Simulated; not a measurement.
# Two states of NiAg₂O₂

```yaml
crystal:
  lattice:
    - [1.47518, 0.85169, 8.09554]
    - [-1.47518, 0.85169, 8.09554]
    - [0.00000, -3.40678, 16.19107]
  atoms:
    - { symbol: Ni, position: [0.00000, 0.00000, 0.00000] }
    - { symbol: Ni, position: [0.00000, 0.00000, 0.50000] }
    - { symbol: Ag, position: [0.21395, 0.21395, 0.10698] }
    - { symbol: Ag, position: [0.21395, 0.21395, 0.60698] }
    - { symbol: Ag, position: [0.78605, 0.78605, 0.39303] }
    - { symbol: Ag, position: [0.78605, 0.78605, 0.89302] }
    - { symbol: O, position: [0.37589, 0.37589, 0.18795] }
    - { symbol: O, position: [0.37589, 0.37589, 0.68795] }
    - { symbol: O, position: [0.62411, 0.62411, 0.31206] }
    - { symbol: O, position: [0.62411, 0.62411, 0.81205] }
```

Single point with PBE, with U_eff = 3.52 eV on Ni d (all-electron-ortho-atomic projectors). Cutoff 420 eV, PAW datasets, 7×7×4 Γ-centred k mesh, fermi-dirac filling (width 0.1 eV).

State A: Ni1 up, Ni2 down (collinear spin). State B: Ni1 up, Ni2 up (collinear spin).

Problem. Compare the two self-consistent states.

Solution. State B is lower by 1.9 meV an atom at zero smearing; in free energy at this smearing B lies -0.9 meV an atom from A. So small a gap isn't resolved on this mesh where a state is a metal.

| state | free energy (meV/atom) | largest moment in a small sphere (μB) | net moment (μB/cell) | gap on mesh (eV) | pressure (GPa) | largest force (eV/Å) |
| --- | --- | --- | --- | --- | --- | --- |
| A | 0.9 | 1.20 | 0.00 | metal | 2.0 | 0.28 |
| B | 0.0 | 1.19 | 2.23 | metal | 2.1 | 0.28 |

Origin: a database entry at a rescaled volume. Caveats: another magnetic order, which this cell may not hold, can open a gap; the k mesh is coarse if the cell is a metal.

Run times: of two timed runs behind this (inputs of 10 atoms), the shorter took 1.8 min of wall time and the longer 2.3 min, on 2 threads (processor not recorded). Launch command: `dft run input.yaml --threads 2 --pin off --max-ram 5120MiB --backend cpu --events-out ev --progress --plain --runs-dir out`. The program was a development build.
